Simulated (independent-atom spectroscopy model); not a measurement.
## BaAg₂GeS₄: microprobe k-ratios

Material: BaAg₂GeS₄, density 4.922 g/cm³ (from a cell in the Crystallography Open Database). Simulated microprobe data: single-scattering Monte Carlo (8000 tracks, Dirac elastic cross sections, Joy-Luo stopping), k-ratios against notional pure-element standards, absorption on the way out, no fluorescence or Coster-Kronig feeding. H to Be give no line.

Beam 25 keV at normal incidence, take-off angle 40°.

```
 line  mass share (%)  k-ratio  k / mass fraction  escaping fraction  mean depth (nm)
Ba Lα            24.8    0.193               0.78               0.72              760
Ag Lα            38.9    0.316               0.81               0.62              800
Ge Lα            13.1   0.0497               0.38               0.19              860
 S Kα            23.2    0.173               0.75               0.55              820
```

Run: 1.2 s of CPU time on 1 thread of Intel(R) Xeon(R) Processor @ 2.60GHz (shared host), peak memory 0.87 GiB. The time includes the standards where they had not yet been cached.
